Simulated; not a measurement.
# Hf (Im-3m): notebook, part 2 of 2

### 4 Relaxation of cell and atoms, RPBE+D4

input.yaml

```yaml
crystal:
  lattice:
    - [-1.805, 1.805, 1.805]
    - [1.805, -1.805, 1.805]
    - [1.805, 1.805, -1.805]
  atoms:
    - { symbol: Hf, position: [0.0, 0.0, 0.0] }
hamiltonian:
  xc: rpbe
  pseudopotentials: { kind: paw }
  dispersion: d4
kpoints:
  mp_grid: { grid: [10, 10, 10] }
scf:
  occupations: { method: fermi_dirac, width: 0.05 }
output:
  forces: true
  stress: true
  eigenvalues: true
  write_density: true
  write_potential: true
  elf: true
  volumetric_format: npy
relax:
  f_tol: 0.01
  max_steps: 40
  cell: { stress_tol: 0.05 }
```

Potentials or basis: built-in PAW.

Launch:

```console
$ dft run input.yaml --threads 2 --pin off --max-ram 5632MiB --backend cpu --events-out ev --progress --plain --runs-dir out
```

What it wrote:

```text
Warning: RAYON_NUM_THREADS=2 ignored (pool sized by the plan → 2); use --threads N
Engine: dft, aarch64-unknown-linux-gnu
Pseudopotentials: kind: paw
Pseudopotential: Hf, paw, valence charge 26, recommended cutoff 420 eV (normal), Hf.paw
Functional definition: RPBE
  parameter kappa = 0.804
  parameter beta = 0.06672455060314922
  exchange = rpbe_x(kappa = kappa, mu = beta*pi^2/3)
  correlation = pbe_c(beta = beta)
Crystal: 1 atoms, lattice volume = 23.523 Å³
Basis set: ecut = 420 eV, 459 PW (Γ), exchange–correlation on 48×48×48 points (8 copies of the dense FFT grid, shifted against one another)
Bands: 17, of which v1, the nominal top of the filled ones, is band 13 counted from 1 (12 counted from 0)
Symmetry: 48 space group operations
[... 88 lines left out ...]
  Σ components = -15733.934806   (vs F -15733.934806, Δ=0.00e0)
--- Forces (eV/Å), atoms counted from 1 ---
  atom   1  Hf     0.00000000    -0.00000000    -0.00000000
  max |Σ_I F_I| component: 7.07e-31 eV/Å
--- Stress (GPa, compression-positive) ---
       -0.015284      -0.000000      -0.000000
       -0.000000      -0.015284      -0.000000
        0.000000       0.000000      -0.015284
  P = ⅓ Tr σ = -0.0153 GPa (-0.153 kbar)
--- Band table (eV; the first three rows and the last of 47) ---
  k-point 0: bands = ["-41.9940", "-10.2610", "-10.2610", "-10.2610", "8.0597", "8.0597", "8.0597", "8.1320", "8.1320", "8.1320", "8.1607", "12.5827", "21.1512", "21.1512", "21.1512", "23.9184", "23.9184"]
  k-point 1: bands = ["-41.9877", "-10.3431", "-10.2867", "-10.2613", "8.0619", "8.0647", "8.0648", "8.1273", "8.1301", "8.1303", "8.1545", "12.9457", "20.9010", "21.0351", "21.5154", "23.5622", "23.9198"]
  k-point 2: bands = ["-41.9710", "-10.5524", "-10.3533", "-10.2622", "8.0667", "8.0779", "8.0783", "8.1160", "8.1192", "8.1270", "8.1453", "13.9339", "20.3220", "20.5086", "22.5725", "23.3191", "23.9860"]
  k-point 46: bands = ["-41.8769", "-10.8271", "-10.8271", "-10.8271", "8.0425", "8.0917", "8.0917", "8.0917", "8.1399", "8.1399", "8.1399", "17.0412", "17.0412", "26.3744", "26.3744", "26.3744", "26.7829"]
--- Relaxed structure (4 steps of the walk, 4 accepted, 1 SCFs on fresh bases) ---
  F+E_penalty+E_count = -15733.93480632 eV   max|allowed force component| = 0.000e0 eV/Å   (the final SCF, on the basis selected at the relaxed cell)
  cell:  # Å, volume = 22.4335 Å³
    - [-1.7766919601939766, 1.7766919601939766, 1.7766919601939766]
    - [1.7766919601939766, -1.7766919601939766, 1.7766919601939766]
    - [1.7766919601939766, 1.7766919601939766, -1.7766919601939766]
  atoms:
    - { symbol: Hf, position: [0.0, 0.0, 0.0] }
```

rho_z.tsv:

```text
# z_ang	rho[e/angstrom^3]
# format = dft-planar-average/11
# lattice	-1.776691960	1.776691960	1.776691960
# lattice	1.776691960	-1.776691960	1.776691960
# lattice	1.776691960	1.776691960	-1.776691960
# sites	1
# site	72	0.000000000	0.000000000	0.000000000
0.000000	3.053452e0
0.128222	2.920264e0
0.256443	2.556686e0
0.384665	2.055134e0
0.512887	1.526719e0
0.641108	1.061925e0
[... 16 lines left out ...]
2.820877	2.556686e0
2.949099	2.920264e0
```

Wall time 5 s (2 threads of Arm Neoverse V1, shared host); peak memory 0.3 GiB.

Results:

```yaml
Free_energy: -15733.9348 eV
Relaxed_volume: 22.43 Å³/atom
Relaxed_cell: a = 3.077 Å, b = 3.077 Å, c = 3.077 Å, α = 109.47°, β = 109.47°, γ = 109.47°
Space_group_after_relaxing_to_0.05_Å: Im-3m (No. 229)
Energy_gained_by_relaxing: 15.3 meV/atom
Ionic_steps: 5
Pressure_after_relaxing: 0.0 GPa
Band_gap_on_the_k_mesh: none (metal or under the smearing width)
```

Step by step:
| step | energy change (eV) | largest force (eV/Å) | volume (Å³) |
| --- | --- | --- | --- |
| 1 | 0.0000 | 0.0000 | 23.52 |
| 2 | -0.0023 | 0.0000 | 21.47 |
| 3 | -0.0156 | 0.0000 | 22.49 |
| 4 | -0.0156 | 0.0000 | 22.43 |
| 5 | -0.0153 | 0.0000 | 22.43 |

Final structure:
```xyz
1
Lattice="-1.7767 1.7767 1.7767 1.7767 -1.7767 1.7767 1.7767 1.7767 -1.7767" Properties=species:S:1:pos:R:3 pbc="T T T"
Hf    0.0000    0.0000    0.0000
```

Levels at points of the mesh, in eV from the Fermi level:
| k point | band 10 | band 11 | band 12 | band 13 | band 14 | band 15 | band 16 | band 17 |
| --- | --- | --- | --- | --- | --- | --- | --- | --- |
| (0.00, 0.00, 0.00) | -11.48 | -11.45 | -7.03 | 1.54 | 1.54 | 1.54 | 4.31 | 4.31 |
| (0.00, 0.00, -0.50) | -11.48 | -11.47 | -3.36 | -0.48 | 1.00 | 4.15 | 5.14 | 7.59 |
| (-0.50, -0.50, -0.50) | -11.47 | -11.47 | -2.57 | -2.57 | 6.76 | 6.76 | 6.76 | 7.17 |

Caveat: the plane-wave basis is chosen anew once the cell has moved, so the energies of steps on either side of that aren't comparable; pairwise dispersion overbinds metals, which lowers pressure and volume; the PAW data sets come from PBE, with cores solved anew for the run's functional, which leaves a small shift of forces and pressure. Spin-orbit coupling is left out, which matters for the levels of Hf.

### 5 Relaxation of cell and atoms, revPBE+D3(BJ)

Edit input.yaml of step 4 so:

```diff
@@ -8,5 +8,5 @@
 hamiltonian:
-  xc: rpbe
+  xc: revpbe
   pseudopotentials: { kind: paw }
-  dispersion: d4
+  dispersion: d3bj
 kpoints:
```

Potentials or basis: built-in PAW.

Launch:

```console
$ dft run input.yaml --threads 2 --pin off --max-ram 5632MiB --backend cpu --events-out ev --progress --plain --runs-dir out
```

What it wrote:

```text
Warning: RAYON_NUM_THREADS=2 ignored (pool sized by the plan → 2); use --threads N
[... 3 set-up lines as earlier in the session ...]
Functional definition: revPBE
  parameter kappa = 1.245
[... 1 set-up line as earlier in the session ...]
  exchange = pbe_x(kappa = kappa, mu = beta*pi^2/3)
[... 1 set-up line as earlier in the session ...]
Crystal: 1 atoms, lattice volume = 23.523 Å³
Basis set: ecut = 420 eV, 459 PW (Γ), exchange–correlation on 48×48×48 points (8 copies of the dense FFT grid, shifted against one another)
Bands: 17, of which v1, the nominal top of the filled ones, is band 13 counted from 1 (12 counted from 0)
[... 2 set-up lines as earlier in the session ...]
k-points: 47 of 1000
[... 6 set-up lines as earlier in the session ...]
Functional: x = revpbe(κ = 1.245, μ = 0.2195149727645171), c = pbe(β = 0.06672455060314922)
SCF iter   1: F=—  HF=-15730.770999 eV  |F-HF|=—  |Δ(HF+E_count)|=         —  Δρ=2.05e-3  dr2=2.47e-4  ethr=1.77e-3  ⟨swp⟩=4.9  Hψ=3351  notcnv=0
[... 68 lines left out ...]
  E_local      = -4959.150025  (includes V_loc(G=0)·N_el)
  E_nonlocal   = -1245.448812
  E_hartree    = 2343.474938
  E_xc         = -301.006064
  E_vxc        = -266.919599  (∫ρ·V_xc dr)
  E_paw        = -6936.647883  (= ΣΔE_a)
  E_vpaw       = 1422.208332  (= ΣTr[D̂ρ^β])
  E_aug_tail   = -0.000001  (compensation charges beyond the density's cutoff)
  E_ewald      = -5057.367928
  E_disp       = -0.820991  (pairwise vdW)
  E_core_change = -0.132168  (= ΣΔE_core)
  E_smearing   = -0.013124  (= −TS)
  E_closure    = -0.000000  (closes the sum)
  Σ components = -15730.827804   (vs F -15730.827804, Δ=0.00e0)
--- Forces (eV/Å), atoms counted from 1 ---
  atom   1  Hf     0.00000000     0.00000000    -0.00000000
  max |Σ_I F_I| component: 7.89e-31 eV/Å
--- Stress (GPa, compression-positive) ---
       -0.039665      -0.000000      -0.000000
       -0.000000      -0.039665      -0.000000
        0.000000      -0.000000      -0.039665
  P = ⅓ Tr σ = -0.0397 GPa (-0.397 kbar)
--- Band table (eV; the first three rows and the last of 47) ---
  k-point 0: bands = ["-40.9364", "-9.1636", "-9.1636", "-9.1636", "9.1182", "9.1182", "9.1182", "9.2010", "9.2010", "9.2010", "9.2343", "13.3739", "22.1019", "22.1019", "22.1019", "24.9970", "24.9970"]
  k-point 1: bands = ["-40.9287", "-9.2593", "-9.1932", "-9.1641", "9.1207", "9.1239", "9.1240", "9.1956", "9.1988", "9.1990", "9.2272", "13.7562", "21.8370", "21.9803", "22.4873", "24.6161", "24.9972"]
  k-point 2: bands = ["-40.9084", "-9.5026", "-9.2698", "-9.1655", "9.1261", "9.1391", "9.1394", "9.1826", "9.1864", "9.1952", "9.2166", "14.7879", "21.2261", "21.4328", "23.6052", "24.3667", "25.0660"]
  k-point 46: bands = ["-40.7941", "-9.8143", "-9.8143", "-9.8143", "9.1003", "9.1550", "9.1550", "9.1550", "9.2103", "9.2103", "9.2103", "17.7773", "17.7773", "27.6247", "27.6247", "27.6247", "28.0715"]
--- Relaxed structure (4 steps of the walk, 4 accepted, 1 SCFs on fresh bases) ---
  F+E_penalty+E_count = -15730.82780405 eV   max|allowed force component| = 0.000e0 eV/Å   (the final SCF, on the basis selected at the relaxed cell)
  cell:  # Å, volume = 21.4799 Å³
    - [-1.7511521026068715, 1.7511521026068715, 1.7511521026068715]
    - [1.7511521026068715, -1.7511521026068715, 1.7511521026068715]
    - [1.7511521026068715, 1.7511521026068715, -1.7511521026068715]
  atoms:
    - { symbol: Hf, position: [0.0, 0.0, 0.0] }
```

rho_z.tsv:

```text
# z_ang	rho[e/angstrom^3]
# format = dft-planar-average/11
# lattice	-1.751152103	1.751152103	1.751152103
# lattice	1.751152103	-1.751152103	1.751152103
# lattice	1.751152103	1.751152103	-1.751152103
# sites	1
# site	72	0.000000000	0.000000000	0.000000000
0.000000	3.144934e0
0.126379	3.011642e0
0.252757	2.646836e0
0.379136	2.140963e0
0.505514	1.603800e0
0.631893	1.126340e0
[... 16 lines left out ...]
2.780327	2.646836e0
2.906706	3.011642e0
```

Wall time 4.6 s (2 threads of Arm Neoverse V1, shared host); peak memory 0.3 GiB.

What came out:

| Property | Result |
| --- | --- |
| Free energy | -15730.8278 eV |
| Relaxed volume | 21.48 Å³/atom |
| Relaxed cell | a = 3.033 Å, b = 3.033 Å, c = 3.033 Å, α = 109.47°, β = 109.47°, γ = 109.47° |
| Space group after relaxing (to 0.05 Å) | Im-3m (No. 229) |
| Energy gained by relaxing | 56.5 meV/atom |
| Ionic steps | 5 |
| Pressure after relaxing | 0.0 GPa |
| Band gap on the k mesh | none (metal or under the smearing width) |

The path:
```tsv
step	energy change (eV)	largest force (eV/Å)	volume (Å³)
1	0.0000	0.0000	23.52
2	-0.0347	0.0000	20.30
3	-0.0568	0.0000	21.59
4	-0.0570	0.0000	21.48
5	-0.0565	0.0000	21.48
```

Final structure:
```xyz
1
Lattice="-1.7512 1.7512 1.7512 1.7512 -1.7512 1.7512 1.7512 1.7512 -1.7512" Properties=species:S:1:pos:R:3 pbc="T T T"
Hf    0.0000    0.0000    0.0000
```

Caveat: the plane-wave basis is chosen anew once the cell has moved, so the energies of steps on either side of that aren't comparable; pairwise dispersion overbinds metals, which lowers pressure and volume; the PAW data sets come from PBE, with cores solved anew for the run's functional, which leaves a small shift of forces and pressure. The run has no spin-orbit coupling, so splittings on Hf are missing.

### 6 Relaxation of cell and atoms, revPBE+D4

Edit input.yaml of step 5 so:

```diff
@@ -10,3 +10,3 @@
   pseudopotentials: { kind: paw }
-  dispersion: d3bj
+  dispersion: d4
 kpoints:
@@ -19,6 +19,2 @@
   eigenvalues: true
-  write_density: true
-  write_potential: true
-  elf: true
-  volumetric_format: npy
 relax:
```

Potentials or basis: built-in PAW.

Launch:

```console
$ dft run input.yaml --threads 2 --pin off --max-ram 5632MiB --backend cpu --events-out ev --progress --plain --runs-dir out
```

Run time: 5.1 s. Hardware: 2 threads of Arm Neoverse V1, shared host; peak memory 0.29 GiB.

Results (log left out):

```
Free energy                            : -15730.2966 eV
Relaxed volume                         : 22.35 Å³/atom
Relaxed cell                           : a = 3.073 Å, b = 3.073 Å, c = 3.073 Å, α = 109.47°, β = 109.47°, γ = 109.47°
Space group after relaxing (to 0.05 Å) : Im-3m (No. 229)
Energy gained by relaxing              : 18.0 meV/atom
Ionic steps                            : 5
Pressure after relaxing                : 0.0 GPa
Band gap on the k mesh                 : none (metal or under the smearing width)
```

The path:
```tsv
step	energy change (eV)	largest force (eV/Å)	volume (Å³)
1	0.0000	0.0000	23.52
2	-0.0021	0.0000	21.30
3	-0.0182	0.0000	22.41
4	-0.0183	0.0000	22.35
5	-0.0180	0.0000	22.35
```

Final structure:
```
Hf
1.0
    -1.77440    1.77440    1.77440
     1.77440   -1.77440    1.77440
     1.77440    1.77440   -1.77440
Hf
1
Direct
  0.00000 0.00000 0.00000
```

Levels at points of the mesh, in eV from the Fermi level:
```tsv
k point	band 10	band 11	band 12	band 13	band 14	band 15	band 16	band 17
(0.00, 0.00, 0.00)	-11.46	-11.43	-7.04	1.53	1.53	1.53	4.32	4.32
(0.00, 0.00, -0.50)	-11.46	-11.45	-3.38	-0.49	1.03	4.15	5.15	7.62
(-0.50, -0.50, -0.50)	-11.45	-11.45	-2.59	-2.59	6.79	6.79	6.79	7.21
```

Caveat: the plane-wave basis is chosen anew once the cell has moved, so the energies of steps on either side of that aren't comparable; pairwise dispersion overbinds metals, which lowers pressure and volume; the PAW data sets come from PBE, with cores solved anew for the run's functional, which leaves a small shift of forces and pressure. Spin-orbit coupling is left out, which matters for the levels of Hf.

### 7 Relaxation of cell and atoms, BLYP+D3(BJ)

Edit input.yaml of step 6 so:

```diff
@@ -8,5 +8,5 @@
 hamiltonian:
-  xc: revpbe
+  xc: blyp
   pseudopotentials: { kind: paw }
-  dispersion: d4
+  dispersion: d3bj
 kpoints:
```

Launch:

```console
$ dft run input.yaml --threads 2 --pin off --max-ram 5632MiB --backend cpu --events-out ev --progress --plain --runs-dir out
```

It took 4.5 s on 2 threads of Arm Neoverse V1, shared host; peak memory 0.29 GiB.

The run converged. Its results:

| Quantity | Value |
| --- | --- |
| Free energy | -15745.9943 eV |
| Relaxed volume | 20.97 Å³/atom |
| Relaxed cell | a = 3.009 Å, b = 3.009 Å, c = 3.009 Å, α = 109.47°, β = 109.47°, γ = 109.47° |
| Space group after relaxing (to 0.05 Å) | Im-3m (No. 229) |
| Energy gained by relaxing | 89.0 meV/atom |
| Ionic steps | 5 |
| Pressure after relaxing | 0.0 GPa |
| Band gap on the k mesh | none (metal or under the smearing width) |

Step by step:
| step | energy change (eV) | largest force (eV/Å) | volume (Å³) |
| --- | --- | --- | --- |
| 1 | 0.0000 | 0.0000 | 23.52 |
| 2 | -0.0810 | 0.0000 | 20.25 |
| 3 | -0.0893 | 0.0000 | 21.05 |
| 4 | -0.0894 | 0.0000 | 20.97 |
| 5 | -0.0890 | 0.0000 | 20.97 |

Final structure:
```yaml
crystal:
  lattice:
    - [-1.73713, 1.73713, 1.73713]
    - [1.73713, -1.73713, 1.73713]
    - [1.73713, 1.73713, -1.73713]
  atoms:
    - { symbol: Hf, position: [0.00000, 0.00000, 0.00000] }
```

Levels at points of the mesh, in eV from the Fermi level:
```csv
k point,band 10,band 11,band 12,band 13,band 14,band 15,band 16,band 17
"(0.00, 0.00, 0.00)",-11.33,-11.29,-7.16,1.40,1.40,1.40,4.35,4.35
"(0.00, 0.00, -0.50)",-11.33,-11.31,-3.59,-0.73,1.49,4.21,5.24,7.93
"(-0.50, -0.50, -0.50)",-11.32,-11.32,-2.90,-2.90,7.02,7.02,7.02,7.88
```

Caveat: the plane-wave basis is chosen anew once the cell has moved, so the energies of steps on either side of that aren't comparable; the volume moved by -11 % from the deposited cell, more than functionals usually miss; pairwise dispersion overbinds metals, which lowers pressure and volume; the PAW data sets come from PBE, with cores solved anew for the run's functional, which leaves a small shift of forces and pressure. Spin-orbit coupling is left out, which matters for the levels of Hf.

### 8 Summary

```tsv
level	gap on the mesh (eV)	pressure (GPa)	relaxed volume (Å³/atom)
PBEsol+D4	none	0.0	21.11
RPBE+D3(BJ)	none	0.0	17.34
RPBE+D4	none	0.0	22.43
revPBE+D3(BJ)	none	0.0	21.48
revPBE+D4	none	0.0	22.35
BLYP+D3(BJ)	none	0.0	20.97
```

Alike in all rows: task relaxation of cell and atoms; potentials or basis built-in PAW; no spin polarisation; cell relaxed; k mesh 10 × 10 × 10; cutoff (eV) 420; smearing fermi-dirac 0.05 eV.

Caveats: the plane-wave basis is chosen anew once the cell has moved, so the energies of steps on either side of that aren't comparable; pairwise dispersion overbinds metals, which lowers pressure and volume; the PAW data sets come from PBE, with cores solved anew for the run's functional, which leaves a small shift of forces and pressure; the volume moved by -10 % from the deposited cell, more than functionals usually miss (some runs); the volume moved by over 15 % (some runs); the volume moved by -26 % from the deposited cell, more than functionals usually miss (some runs); the volume moved by -11 % from the deposited cell, more than functionals usually miss (some runs).

Total energies depend on the potentials used, so only differences within one code and one set of settings carry meaning.
